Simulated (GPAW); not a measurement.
The system is CsI.

```
Cs I
1.0
     0.00000    3.90508    3.90508
     3.90508    0.00000    3.90508
     3.90508    3.90508    0.00000
Cs I
1 1
Cartesian
  0.0000 0.0000 0.0000
  3.9051 3.9051 3.9051
```

The cell comes from a database or a generator and needn't be the stable form of this composition.

Base run:

```yaml
Program: GPAW 26.7.0
Functional: PBEsol
Potentials_or_basis: PAW data sets generated in the run's folder for this functional
Cutoff: 600 eV
Basis: pw
k_mesh: 6 × 6 × 6
Occupations: gaussian, width 0.05 eV
Spin: no spin polarisation
```

Its results: band gap on the k mesh 3.79 eV, direct; pressure -0.5 GPa.

The run is repeated on the same cell with these changes: occupations from gaussian, width 0.05 eV to fermi-dirac, width 0.02 eV; dispersion from none to D3(BJ). What comes out?

Band gap on the k mesh 3.79 eV, direct; pressure -1.2 GPa.

Caveats: spin-orbit coupling is left out, which moves the levels of the heavy elements.

A k mesh can miss the band edges.

Not every run made on this cell is shown here.

Wall-clock times with 2 atoms in the input: PBEsol+D3(BJ) single point, 25 s; PBEsol single point, 26 s. They ran on one thread of Intel Xeon Platinum 8259CL (Skylake/Cascade Lake). The times give a sense of scale, and aren't a controlled comparison. The hosts were shared with other jobs.
